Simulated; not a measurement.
Te2W, a slab with vacuum:

```
W Te
1.0
     3.56060    0.00000    0.00000
    -1.78030    3.08357    0.00000
     0.00000    0.00000   17.38239
W Te
1 2
Direct
  0.00000 0.00000 0.00000
  0.33333 0.66667 0.10317
  0.33333 0.66667 0.89683
```

Base run:

* Program: an electronic-structure code
* Functional: HSE06 form with a typed share of exact exchange
* Potentials or basis: built-in PAW
* Cutoff: 420 eV (not typed: the program's choice for these potentials)
* k mesh: 5 × 5 × 1
* Occupations: fermi-dirac, width 0.05 eV
* Spin: no spin polarisation

Its results: band gap on the k mesh 1.71 eV, indirect (least direct gap 1.78 eV); largest force 0.175 eV/Å.

Problem. The run is repeated on the same cell with these changes: share of exact exchange from 0.05 to 0.2. What comes out?

Solution. Band gap on the k mesh 2.00 eV, indirect (least direct gap 2.08 eV); largest force 0.123 eV/Å.

Caveats: odd divisions of the mesh miss points on the zone boundary, where band edges often lie, so the gap on the mesh can be too wide; spin-orbit coupling is left out, which moves the levels of the heavy elements; the PAW data sets come from PBE, with cores solved anew for the run's functional, which leaves a small shift of forces and pressure.

A k mesh can miss the band edges.

Run times: of two timed runs behind this (inputs of 3 atoms), the shorter took 43 s of wall time and the longer 46 s, on 2 threads of Intel Xeon Platinum 8375C (Ice Lake). Launch command: `dft run input.yaml --threads 2 --pin off --max-ram 5632MiB --backend cpu --events-out ev --progress --plain --runs-dir out`. The hosts were shared with other jobs. The program was a development build.
